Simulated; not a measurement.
Space group Pm-3m (No. 221). a = 4.062 Å, b = 4.062 Å, c = 4.062 Å, α = 90.00°, β = 90.00°, γ = 90.00°
```tsv
atom	site	symmetry	x	y	z
Sc	1a	m-3m	0.0000	0.0000	0.0000
F	3d	4/mm.m	0.5000	0.0000	0.0000
```

Equation of state of this ScF3 structure (not necessarily the ground state), with shape and atoms relaxed at each volume where symmetry leaves them free. Level of theory: DFT PBE, scalar-relativistic, plane waves, PAW.

Plane waves to 420 eV, a k mesh through Γ of 6×6×6 on the computed 4-atom cell and Gaussian smearing (0.02 eV); no spin polarisation.

```
V (Å³/atom)  E − E(largest V) (meV/atom)  P (GPa)  gap on mesh (eV)
     14.750                        46.40    15.23              6.81
     15.253                         6.19    10.46              6.64
     15.756                       -20.02     6.40              6.47
     16.259                       -34.61     2.96              6.31
     16.761                       -39.23     0.04              6.15
     17.264                       -35.30    -2.45              5.99
     17.767                       -24.20    -4.57              5.83
     18.438                         0.00    -6.90              5.63
```

Q: Fit a third-order Birch–Murnaghan equation, E = E0 + (9V0B0/16)·[(x − 1)³B0' + (x − 1)²(6 − 4x)] with x = (V0/V)^(2/3), to E(V).

A: V0 = 16.77 Å³/atom, B0 = 90 GPa, B0' = 4.4.

It was relaxed from a measured cell (COD).

Time and hardware: one of the runs behind this, the PBE cell relaxation (4 atoms in its input), took 8 s (wall time) on one thread of AMD EPYC 7R43 (Zen 3), with a peak memory of 0.4 GiB. Launch command: `dft run input.yaml --threads 1 --pin off --max-ram 2560MiB --backend cpu --events-out ev --progress --plain --runs-dir out`. The host was shared, so the time is rough. The program was a development build.
